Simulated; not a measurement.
**H₆PbCNBr₃ (Pm) by several functionals**

All numbers come from an electronic-structure code. The values are computed, non-magnetic, and not measurements.

Structure: H₆PbCNBr₃ (Pm) from a database structure, at its r2SCAN+rVV10 minimum. Space group Pm (No. 6), monoclinic; conventional cell a = 5.934 Å, b = 5.873 Å, c = 5.988 Å, β = 92.0°, 17.38 Å³ an atom. Around H lie 1 N at 1.03 Å and 1 Br at 2.47 Å; around H lie 1 N at 1.02 Å and 1 Br at 2.76 Å; around H lie 1 C at 1.09 Å; around Pb lie 6 Br at 2.91–3.06 Å; around C lie 3 H at 1.09 Å and 1 N at 1.49 Å; around Br lie 2 H at 2.47 Å and 2 Pb at 2.97–3.04 Å; around Br lie 1 H at 2.76 Å and 2 Pb at 2.96 Å (further sites aren't listed).

```cif
data_structure
_symmetry_space_group_name_H-M 'Pm'
_symmetry_Int_Tables_number 6
_cell_length_a 5.9342
_cell_length_b 5.8731
_cell_length_c 5.9876
_cell_angle_alpha 90.000
_cell_angle_beta 91.955
_cell_angle_gamma 90.000
_cell_volume 208.56
loop_
_atom_site_label
_atom_site_type_symbol
_atom_site_symmetry_multiplicity
_atom_site_Wyckoff_symbol
_atom_site_fract_x
_atom_site_fract_y
_atom_site_fract_z
_atom_site_occupancy
H1 H 2 c 0.21955 0.14203 0.97136 1
H2 H 1 a 0.09564 0.00000 0.76345 1
H3 H 2 c 0.81483 0.15239 0.01052 1
H4 H 1 a 0.95184 0.00000 0.23439 1
Pb1 Pb 1 b 0.48089 0.50000 0.50845 1
C1 C 1 a 0.90980 0.00000 0.05629 1
Br1 Br 1 b 0.43610 0.50000 0.01249 1
Br2 Br 1 a 0.44163 0.00000 0.46663 1
Br3 Br 1 b 0.97012 0.50000 0.56626 1
N1 N 1 a 0.12366 0.00000 0.93314 1
```

Gaps on the r2SCAN+rVV10 cell, each the least over its mesh and the special points:
```tsv
level	k mesh	gap (eV)	kind	edges	least direct gap (eV)
PBE+SOC	4×4×4	0.87	indirect	E → (0.424, 0.435, -0.474)	0.88
r2SCAN	4×4×4	2.28	indirect	E → (0.424, 0.435, -0.474)	2.36
HSE06	4×4×4	2.54	indirect	E → (0.424, 0.435, -0.474)	2.62
PBE0	4×4×4	3.16	indirect	E → (0.424, 0.435, -0.474)	3.25
```
Wave cutoffs: 420 eV, 500 eV (r2SCAN).
Points off the special ones are mesh points or PBE's searched band edges, reused at the other levels. PBE's own run along the path (1.99 eV) came before the search for the edges and missed one, so it isn't listed.

The HSE06 gap is indirect, 2.54 eV (E to k = (0.424, 0.435, -0.474)), below the direct gap of 2.62 eV at E.

Direct and least gap lie within 0.04 eV at some levels, so the kind of gap isn't settled.

r2SCAN (ground state on 4×4×4): The electronic dielectric tensor ε∞ is a tensor with principal values 3.96, 4.16, 4.19. Born charges, averaged over directions: H +0.07 to +0.48, Pb +4.09, C +0.25, Br -1.79 to -1.76, N -0.61 e. The program notes that the ground state's band table doesn't vouch for all the bands that the response reads.

Only the levels marked +SOC include spin-orbit coupling.

Coordinates of k points refer to the reciprocal vectors of the primitive cell of the runs.

The meshes of the hybrids are coarse, so their gaps aren't converged to the digits shown.

Cost: 8 timed runs behind this (inputs of 12 atoms) took 21 s to 3.9 min of wall time each (median 83 s), on one NVIDIA H100 GPU, with 2 threads of AMD EPYC 7R13 (Zen 3). Among them: PBE band structure, 21 s; r2SCAN single point, 39 s; r2SCAN+rVV10 relaxation, 70 s; HSE06 single point, 2.1 min; PBE0 single point, 3 min. This isn't a like-for-like benchmark. The hosts were shared with other jobs. The program was a development build.
